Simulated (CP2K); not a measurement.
Runs of CP2K 2026.2 on NbRh. It takes space group P4/mmm (No. 123, tetragonal). Conventional cell: a = 2.842 Å, b = 2.842 Å, c = 3.809 Å, α = 90.00°, β = 90.00°, γ = 90.00°. Around Rh (site symmetry 4/mmm) lie 8 Nb at 2.77 Å and 4 Rh at 2.84 Å. Around Nb (site symmetry 4/mmm) lie 8 Rh at 2.77 Å and 4 Nb at 2.84 Å. 

```tsv
task	level	potentials or basis	cell	k mesh	smearing	k points reduced by the point group	NGRIDS	ADDED_MOS	CUTOFF of the grids	EXTRAPOLATION	gap on the mesh (eV)	pressure (GPa)
single point	PBE	GTH_POTENTIALS Rh GTH-PBE-q9, Nb GTH-PBE-q13; TZVP-MOLOPT-SR-GTH basis	as given	9 × 9 × 7	fermi-dirac 0.05 eV	yes	5	[16]	500 Ry	-	none	8.8
relaxation of cell and atoms	LDA	GTH_POTENTIALS Rh GTH-PADE-q17, Nb GTH-PADE-q13; TZVP-MOLOPT-PBE-GTH basis	relaxed to 2 GPa	7 × 7 × 5	fermi-dirac 0.01 eV	-	4	[16]	450 Ry	USE_PREV_P	none	2.0
single point	PBE	POTENTIAL_UZH Rh GTH-PBE-q17, Nb GTH-PBE-q13; TZV2P-MOLOPT-PBE-GTH basis	as given	9 × 9 × 7	fermi-dirac 0.05 eV	yes	5	[16]	500 Ry	-	none	9.3
single point	PBE	GTH_POTENTIALS Rh GTH-PBE-q17, Nb GTH-PBE-q13; DZVP-MOLOPT-SR-GTH basis	as given	9 × 9 × 7	fermi-dirac 0.05 eV	yes	5	[16]	500 Ry	-	none	8.3
single point	PBE	POTENTIAL_UZH Rh GTH-PBE-q17, Nb GTH-PBE-q13; DZVP-MOLOPT-PBE-GTH basis	as given	9 × 9 × 7	fermi-dirac 0.05 eV	yes	5	[16]	500 Ry	-	none	10.1
single point	PBE	POTENTIAL_UZH Rh GTH-PBE-q17, Nb GTH-PBE-q13; TZVP-MOLOPT-PBE-GTH basis	as given	9 × 9 × 7	fermi-dirac 0.05 eV	yes	5	[16]	500 Ry	-	none	9.1
single point	PBE	POTENTIAL_UZH Rh GTH-PBE-q17, Nb GTH-PBE-q13; ccGRB-D basis	as given	9 × 9 × 7	fermi-dirac 0.05 eV	yes	5	[16]	500 Ry	-	none	(a)
single point	PBE	GTH_POTENTIALS Rh GTH-PBE-q17, Nb GTH-PBE-q13; SZV-MOLOPT-SR-GTH basis	as given	9 × 9 × 7	fermi-dirac 0.05 eV	yes	5	[5]	500 Ry	-	none	(b)
```

Alike in all rows: no spin polarisation.

Fill in the values left out.

(a) 10.2; (b) 13.9.

Caveats: the basis of atomic orbitals isn't converged, which shifts pressures, moduli and gaps; a minimal basis gives rough bond lengths, pressures and levels (some runs).

A k mesh can miss the band edges, and the runs leave out spin-orbit coupling on Nb, Rh.

A gap of «none» marks a metal or a gap under the smearing width.

The runs don't all hold the same shells in valence.

Wall time of the runs with 2 atoms in the input: PBE single point (7 runs), 17 to 86 s each; LDA cell relaxation, 7.6 min. They ran on one thread of Intel Xeon 6975P-C (Granite Rapids). Launch command of the longest: `OMP_NUM_THREADS=1 cp2k.psmp -i nbrh_vcrelax.inp -o nbrh_vcrelax.out`. Each time covers all that its run computed. The hosts were shared with other jobs, which can slow a run.
